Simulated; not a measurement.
Runs of the program on LuAs. It takes space group Fm-3m (No. 225, cubic). Conventional cell: a = 5.676 Å, b = 5.676 Å, c = 5.676 Å, α = 90.00°, β = 90.00°, γ = 90.00°. Lu (site symmetry m-3m) has 6 As at 2.84 Å as nearest neighbours. Around As (site symmetry m-3m) lie 6 Lu at 2.84 Å. The cell is a database's computed one.

| task | level | spin | cell | points for each segment of the path | gap on the mesh (eV) | pressure (GPa) | relaxed volume (Å³/atom) |
| --- | --- | --- | --- | --- | --- | --- | --- |
| relaxation of cell and atoms | B3LYP | off | relaxed | - | none | 0.0 | (a) |
| relaxation of cell and atoms | PBE0 | off | relaxed | - | - | 0.0 | 23.07 |
| single point | PBE0 | SOC, no magnetisation | as given | - | none | (b) | - |
| band structure | HSE03 | off | as given | 4 | none | 1.0 | - |
| band structure | HF | off | as given | 4 | 4.15 | 13.5 | - |
| single point | HSE06 | SOC, no magnetisation | as given | - | none | 0.7 | - |

Alike in all rows: potentials or basis built-in PAW; k mesh 4 × 4 × 4; cutoff (eV) 420; smearing fermi-dirac 0.05 eV; the mesh is coarse, so values aren't converged.

**Question.** Estimate the missing entries.

**Answer.** (a) 23.86; (b) 0.6.

Caveats: all runs use coarse meshes; the PAW data sets come from PBE, with cores solved anew for the run's functional, which leaves a small shift of forces and pressure; the thresholds are loose for stress (some runs); the plane-wave basis is chosen anew once the cell has moved, so the energies of steps on either side of that aren't comparable (some runs); spin-orbit coupling is left out, which moves the levels of the heavy elements (some runs).

A k mesh can miss the band edges, and rows without SOC leave out spin-orbit coupling on As, Lu.

A gap of «none» marks a metal or a gap under the smearing width.

Wall times with 2 atoms in the input: PBE0 cell relaxation, 46 s; B3LYP cell relaxation, 61 s; PBE0 single point with spin-orbit coupling, 2.1 min; HSE06 single point with spin-orbit coupling, 2.2 min; HSE03 band structure, 2.3 min; HF band structure, 2.5 min. They ran on 2 threads of Arm Neoverse V1. Launch command: `dft run input.yaml --threads 2 --pin off --max-ram 5632MiB --backend cpu --events-out ev --progress --plain --runs-dir out`. The times give a sense of scale, and aren't a controlled comparison. The hosts were shared, and the program was a development build.
